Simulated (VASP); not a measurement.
# GeS (Cmcm) in VASP: single point with PBE+D3(BJ)

Aim: the single point of GeS with PBE+D3(BJ).

Program: VASP 6.6.1. These are calculated values, not measurements. Logs are shortened: lines on timing, memory, paths and dates and some standing lists are left out, and cuts for length are marked.

### Step 1. Starting point

The structure is orthorhombic, space group Cmcm (No. 63). The conventional cell has a = 3.868 Å, b = 11.058 Å, c = 3.862 Å, α = 90.00°, β = 90.00°, γ = 90.00°. Ge (site symmetry m2m) is surrounded by 1 S at 2.35 Å. Around S (site symmetry m2m) lie 1 Ge at 2.35 Å.

Measurements of this composition are mostly on another form, of space group No. 62.

### Step 2. Single point, PBE+D3(BJ)

INCAR reads:

```
  ALGO = Fast
  EDIFF = 1E-6
  ENCUT = 520
  GGA = PE
  ISIF = 2
  ISMEAR = 0
  IVDW = 12
  LASPH = T
  LCHARG = F
  LREAL = F
  LWAVE = F
  NBANDS = 28
  NELM = 100
  PREC = Accurate
  SIGMA = 0.05
```

KPOINTS reads:

```
k-points
0
Gamma
  10 10 10
```

POSCAR reads:

```
GeS
1.0
    1.9341189539     -5.5289978241      0.0000000000
    1.9341189539      5.5289978241      0.0000000000
    0.0000000000      0.0000000000      3.8617507100
Ge S
2 2
Direct
    0.8616998500      0.1383001500      0.2500000000
    0.1383001500      0.8616998500      0.7500000000
    0.6490967200      0.3509032800      0.2500000000
    0.3509032800      0.6490967200      0.7500000000
```

Potentials or basis: VASP PAW PBE potentials, release 64 (Ge_d, S).

Started as:

```sh
$ cat potpaw_PBE.64/Ge_d/POTCAR potpaw_PBE.64/S/POTCAR > POTCAR
$ mpirun -np 1 vasp_std > vasp.out
```

OUTCAR:

```text
EDIFF = 1E-6
   ENCUT = 520
   GGA = PE
   ISIF = 2
   ISMEAR = 0
   IVDW = 12
   LASPH = T
   LREAL = F
   NELM = 100
   PREC = Accurate
 IVDW          = 12

 ion  position               nearest neighbor table
   1  0.862  0.138  0.250-   3 2.35   4 2.74   4 2.74   4 2.74   4 2.74
   2  0.138  0.862  0.750-   4 2.35   3 2.74   3 2.74   3 2.74   3 2.74
   3  0.649  0.351  0.250-   1 2.35   2 2.74   2 2.74   2 2.74   2 2.74
   4  0.351  0.649  0.750-   2 2.35   1 2.74   1 2.74   1 2.74   1 2.74

  LATTYP: Found a base centered orthorhombic cell.
 ALAT       =     3.8682379078
 B/A-ratio  =     2.8586648267
 C/A-ratio  =     0.9983229579

  Lattice vectors:

 A1 = (   1.9341189539,  -5.5289978241,   0.0000000000)
 A2 = (   1.9341189539,   5.5289978241,   0.0000000000)
 A3 = (   0.0000000000,   0.0000000000,   3.8617507100)

Analysis of symmetry for initial positions (statically):
=====================================================================
 Subroutine PRICEL returns:
 Original cell was already a primitive cell.

 Routine SETGRP: Setting up the symmetry group for a
 base centered orthorhombic supercell.

 Subroutine GETGRP returns: Found  8 space group operations
 (whereof  4 operations were pure point group operations)
 out of a pool of  8 trial point group operations.

The static configuration has the point symmetry C_2h.
 The point group associated with its full space group is D_2h.

Analysis of symmetry for dynamics (positions and initial velocities):
=====================================================================
 Subroutine PRICEL returns:
 Original cell was already a primitive cell.

 Routine SETGRP: Setting up the symmetry group for a
 base centered orthorhombic supercell.

 Subroutine GETGRP returns: Found  8 space group operations
 (whereof  4 operations were pure point group operations)
 out of a pool of  8 trial point group operations.

The dynamic configuration has the point symmetry C_2h.
 The point group associated with its full space group is D_2h.

 Subroutine INISYM returns: Found  8 space group operations
 (whereof  4 operations are pure point group operations),
 and found     1 'primitive' translations

----------------------------------------------------------------------------------------

                                     Primitive cell

  volume of cell :      82.5931

  direct lattice vectors                    reciprocal lattice vectors
     1.934118954 -5.528997824  0.000000000     0.258515640 -0.090432302  0.000000000
     1.934118954  5.528997824  0.000000000     0.258515640  0.090432302  0.000000000
     0.000000000  0.000000000  3.861750710     0.000000000  0.000000000  0.258949910

  length of vectors
     5.857527897  5.857527897  3.861750710     0.273876501  0.273876501  0.258949910

  position of ions in fractional coordinates (direct lattice)
     0.861699850  0.138300150  0.250000000
     0.138300150  0.861699850  0.750000000
     0.649096720  0.350903280  0.250000000
     0.350903280  0.649096720  0.750000000

  ion indices of the primitive-cell ions
   primitive index   ion index
                 1           1
                 2           2
                 3           3
                 4           4

----------------------------------------------------------------------------------------

 KPOINTS: k-points

Automatic generation of k-mesh.
 Grid dimensions read from file:
 generate k-points for:   10   10   10

 Generating k-lattice:

  Cartesian coordinates                     Fractional coordinates (reciprocal lattice)
     0.025851564 -0.009043230  0.000000000     0.100000000 -0.000000000  0.000000000
     0.025851564  0.009043230  0.000000000    -0.000000000  0.100000000  0.000000000
     0.000000000  0.000000000  0.025894991     0.000000000  0.000000000  0.100000000

  Length of vectors
     0.027387650  0.027387650  0.025894991

  Shift w.r.t. Gamma in fractional coordinates (k-lattice)
     0.000000000  0.000000000  0.000000000

 Subroutine IBZKPT returns following result:
 ===========================================

 Found    186 irreducible k-points:

 Following reciprocal coordinates:
            Coordinates               Weight
  0.000000  0.000000  0.000000      1.000000
  0.100000  0.000000  0.000000      4.000000
  0.200000  0.000000  0.000000      4.000000
  0.300000  0.000000  0.000000      4.000000
  0.400000  0.000000  0.000000      4.000000
  0.500000  0.000000  0.000000      2.000000
[... 16 lines left out ...]
  0.300000  0.300000  0.000000      2.000000
  0.400000  0.300000  0.000000      4.000000
 [... further k-points ...]
   k-points           NKPTS =    186   k-points in BZ     NKDIM =    186   number of bands    NBANDS=     28
   number of dos      NEDOS =    301   number of ions     NIONS =      4
   total plane-waves  NPLWV =  69120
   dimension x,y,z NGX =    48 NGY =   48 NGZ =   30
   dimension x,y,z NGXF=    96 NGYF=   96 NGZF=   60
   ions per type =               2   2
   NGX,Y,Z   is equivalent  to a cutoff of  13.62, 13.62, 12.91 a.u.
   NGXF,Y,Z  is equivalent  to a cutoff of  27.25, 27.25, 25.83 a.u.
 SYSTEM =  unknown system
   PREC   = accura    normal or accurate (medium, high low for compatibility)
   ISTART =      0    job   : 0-new  1-cont  2-samecut
   ICHARG =      2    charge: 1-file 2-atom 10-const
   ISPIN  =      1    spin polarized calculation?
   LNONCOLLINEAR =      F non collinear calculations
   LSORBIT =      F    spin-orbit coupling
   LASPH  =      T    aspherical Exc in radial PAW
   ENCUT  =  520.0 eV  38.22 Ry    6.18 a.u.  10.89 10.89  7.18*2*pi/ulx,y,z
   NELM   =    100;   NELMIN=  2; NELMDL= -5     # of ELM steps
   EDIFF  = 0.1E-05   stopping-criterion for ELM
   LREAL  =      F    real-space projection
   EDIFFG = 0.1E-04   stopping-criterion for IOM
   NSW    =      0    number of steps for IOM
   IBRION =     -1    ionic relax: 0-MD 1-quasi-New 2-CG
   NFREE  =      0    steps in history (QN), initial steepest desc. (CG)
   ISIF   =      2    stress and relaxation
   ISYM   =      2    0-nonsym 1-usesym 2-fastsym
   POTIM  = 0.5000    time-step for ionic-motion
   TEBEG  =    0.0;   TEEND  =   0.0 temperature during run
   PSTRESS=    0.0 pullay stress
   NELECT =      40.0000    total number of electrons
   NUPDOWN=      -1.0000    fix difference up-down
   EMIN   =  10.00;   EMAX   =-10.00  energy-range for DOS
   EFERMI =   0.00;   METHOD = LEGACY
   ISMEAR =     0;   SIGMA  =   0.05  broadening in eV -4-tet -1-fermi 0-gaus
   EFERMI_NEDOS =   21; number of points for ismear=-14 and -15
   IALGO  =     68    algorithm
   IMIX   =      4    mixing-type and parameters
     AMIX     =   0.40;   BMIX     =  1.00
     AMIX_MAG =   1.60;   BMIX_MAG =  1.00
  volume/ion in A,a.u.               =      20.65       139.34
  Fermi-wavevector in a.u.,A,eV,Ry     =   1.285623  2.429475 22.488061  1.652826
  Thomas-Fermi vector in A             =   2.417746
   LORBIT       =      0    0 simple, 1 ext, 2 COOP (PROOUT), +10 PAW based schemes
   GGA     = PE    functional components
   LHFCALC =     F    Hartree Fock is set to
   AEXX    =    0.0000 exact exchange contribution
   IVDW    =    12    specifies the selected vdW correction
   LEPSILON=     F    determine dielectric tensor
   LRPA    =     F    only Hartree local field effects (RPA)
 non-spin polarized calculation
 RMM-DIIS sequential band-by-band and
 Gauss-broadening in eV      SIGMA  =   0.05
  energy-cutoff  :      520.00
  volume of cell :       82.59
 maximum number of plane-waves:      2253
 NGX is ok and might be reduce to    48
   NGX = 21   NGY = 21   NGZ = 15

 number of electron      39.9999996 magnetization

 Free energy of the ion-electron system (eV)
  ---------------------------------------------------
  ext. energy  EPLUGINS =         0.00000000
  ---------------------------------------------------
  free energy    TOTEN  =       -18.13461897 eV

  energy without entropy =      -18.13461897  energy(sigma->0) =      -18.13461897

 E-fermi :   5.1801     XC(G=0): -10.0917

 val. band max:        4.9755124370   @ k =   0.3000   0.3000   0.0000
 cond. band min:       5.6097813819   @ k =   0.5000   0.5000   0.0000
 fundamental gap:      0.6342689449
 Fermi energy:         5.1800920026

 k-point     1 :       0.0000    0.0000    0.0000
  band No.  band energies     occupation
      1     -19.5559      2.00000
      2     -19.5524      2.00000
      3     -19.5521      2.00000
      4     -19.5481      2.00000
      5     -19.5019      2.00000
      6     -19.4957      2.00000
[... 20 lines left out ...]
     27      11.0686      0.00000
     28      11.9274      0.00000

 k-point     2 :       0.1000    0.0000    0.0000
  band No.  band energies     occupation
      1     -19.5553      2.00000
      2     -19.5523      2.00000
      3     -19.5520      2.00000
      4     -19.5486      2.00000
      5     -19.5013      2.00000
      6     -19.4953      2.00000
[... 20 lines left out ...]
     27      10.8859      0.00000
     28      12.0428      0.00000

 k-point     3 :       0.2000    0.0000    0.0000
  band No.  band energies     occupation
      1     -19.5538      2.00000
      2     -19.5530      2.00000
      3     -19.5509      2.00000
      4     -19.5499      2.00000
      5     -19.4996      2.00000
      6     -19.4943      2.00000
[... 20 lines left out ...]
     27      10.9540      0.00000
     28      12.5364      0.00000

 k-point     4 :       0.3000    0.0000    0.0000
  band No.  band energies     occupation
      1     -19.5538      2.00000
      2     -19.5518      2.00000
      3     -19.5515      2.00000
      4     -19.5496      2.00000
      5     -19.4973      2.00000
      6     -19.4927      2.00000
[... 578 lines left out ...]
     27      11.1733      0.00000
     28      11.4795      0.00000

 k-point    23 :       0.3000    0.3000    0.0000
  band No.  band energies     occupation
      1     -19.5548      2.00000
      2     -19.5524      2.00000
      3     -19.5501      2.00000
      4     -19.5489      2.00000
      5     -19.4962      2.00000
      6     -19.4913      2.00000
[... 20 lines left out ...]
     27      13.0301      0.00000
     28      13.7975      0.00000

 k-point    24 :       0.4000    0.3000    0.0000
  band No.  band energies     occupation
      1     -19.5545      2.00000
      2     -19.5519      2.00000
      3     -19.5508      2.00000
      4     -19.5495      2.00000
      5     -19.4984      2.00000
      6     -19.4925      2.00000
[... 20 lines left out ...]
     27      11.7863      0.00000
     28      12.9279      0.00000

 [... further k-points ...]

------------------------ aborting loop because EDIFF is reached ----------------------------------------

 Edisp (eV)   -1.24666

 E8    (eV) :    -0.5056

  FORCE on cell =-STRESS in cart. coord.  units (eV):
  Direction    XX          YY          ZZ          XY          YZ          ZX
  --------------------------------------------------------------------------------------
  -------------------------------------------------------------------------------------
  Total      -0.08897     0.05609    -0.06027     0.00000    -0.00000     0.00000
  in kB      -1.72581     1.08808    -1.16918     0.00000    -0.00000     0.00000
  external pressure =       -0.60 kB  Pullay stress =        0.00 kB

 VOLUME and BASIS-vectors are now :
 -----------------------------------------------------------------------------
  energy-cutoff  :      520.00
  volume of cell :       82.59
      direct lattice vectors                 reciprocal lattice vectors
     1.934118954 -5.528997824  0.000000000     0.258515640 -0.090432302  0.000000000
     1.934118954  5.528997824  0.000000000     0.258515640  0.090432302  0.000000000
     0.000000000  0.000000000  3.861750710     0.000000000  0.000000000  0.258949910

 POSITION                                       TOTAL-FORCE (eV/Angst)
 -----------------------------------------------------------------------------------
      1.93412     -3.99968      0.96544         0.000000     -0.217350      0.000000
      1.93412      3.99968      2.89631         0.000000      0.217350      0.000000
      1.93412     -1.64871      0.96544         0.000000      0.240759      0.000000
      1.93412      1.64871      2.89631         0.000000     -0.240759      0.000000
 -----------------------------------------------------------------------------------
    total drift:                                0.000000     -0.000000     -0.000000

  FREE ENERGIE OF THE ION-ELECTRON SYSTEM (eV)
  ---------------------------------------------------
  free  energy   TOTEN  =       -19.3812760534 eV

  energy  without entropy=      -19.3812760534  energy(sigma->0) =      -19.38127605
```

Wall time 5.1 min (1 thread of Intel Xeon 6975P-C (Granite Rapids), shared host); peak memory 0.49 GiB.

What came out:

```
Free energy                : -19.3813 eV
Pressure                   : -0.1 GPa
Largest force              : 0.241 eV/Å
Band gap on the k mesh     : 0.63 eV, indirect (least direct gap 1.19 eV)
Dispersion energy per atom : -0.312 eV
```

Forces in eV/Å, atoms in the order of the input:
```
Ge   0.000 -0.217  0.000
Ge   0.000  0.217  0.000
S    0.000  0.241  0.000
S    0.000 -0.241  0.000
```

Stress tensor (GPa, compression positive):
```
-0.17  0.00  0.00
 0.00  0.11  0.00
 0.00  0.00 -0.12
```

Levels at points of the mesh, in eV from the valence-band top:
```
           k point  band 16  band 17  band 18  band 19  band 20  band 21  band 22  band 23  band 24  band 25
(0.00, 0.00, 0.00)    -3.94    -3.71    -2.27    -1.81    -0.50     3.72     4.44     4.89     5.18     5.21
(0.50, 0.00, 0.00)    -3.00    -2.16    -1.97    -0.72    -0.41     1.60     1.72     1.87     2.18     3.55
(0.50, 0.50, 0.00)    -3.68    -2.72    -2.25    -1.84    -0.55     0.63     3.79     4.20     4.70     5.33
(0.00, 0.00, 0.50)    -3.78    -2.03    -2.03    -0.47    -0.47     1.43     1.43     1.69     1.69     5.64
(0.50, 0.00, 0.50)    -5.89    -4.03    -4.03    -2.04    -2.04     3.32     3.32     5.40     5.40     6.74
(0.50, 0.50, 0.50)    -2.21    -2.14    -2.14    -0.74    -0.74     2.10     2.10     2.12     2.12     2.81
```
